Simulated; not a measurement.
# TaRu under changes of volume

One of the cells (16.185 Å³/atom); the others are scaled copies at fixed shape and fractional positions:

```
CELL_PARAMETERS angstrom
3.18700 0.00000 0.00000
0.00000 3.18700 0.00000
0.00000 0.00000 3.18700
ATOMIC_POSITIONS crystal
Ta 0.50000 0.50000 0.50000
Ru 0.00000 0.00000 0.00000
```

* Program: an electronic-structure code
* Functional: PBE
* Potentials or basis: all-electron LAPW, scalar-relativistic
* Cutoff: 292 eV (chosen from the basis error)
* Basis error allowed: 0.0005 eV/atom
* k mesh: 8 × 8 × 8
* Occupations: fermi-dirac, width 0.05 eV
* Spin: no spin polarisation

```csv
volume (Å³/atom),energy over the lowest point (meV/atom),pressure (GPa)
15.214,32.42,14.3
15.538,10.22,8.0
15.861,0.00,2.4
16.185,0.52,-2.6
16.509,10.66,-7.2
16.833,?,?
17.156,55.96,-14.8
```

Q: What does the run at 16.833 Å³/atom give?

A: Energy over the lowest point 29.44 meV/atom; pressure -11.2 GPa.

Worked out: A Birch-Murnaghan fit of order 3 (a polynomial in V^(-2/3)) to the other rows has its minimum at 16.01 Å³/atom with B0 = V·E''(V) = 250 GPa and B' = 4.4. It gives 29.47 meV/atom at 16.833 Å³/atom, against the run's 29.44, and -dE/dV = -11.3 GPa, against -11.2.

Energies are extrapolated to zero smearing.

The runs don't all hold the same shells in valence.

Run times: 7 timed runs behind this (PBE single point; inputs of 2 atoms) took 22 to 27 s of wall time each (median 24 s), on one thread of Arm Neoverse V1. Launch command: `dft run input.yaml --threads 1 --pin off --max-ram 3072MiB --backend cpu --events-out ev --progress --plain --runs-dir out`. The hosts were shared, so the times are rough. The program was a development build.
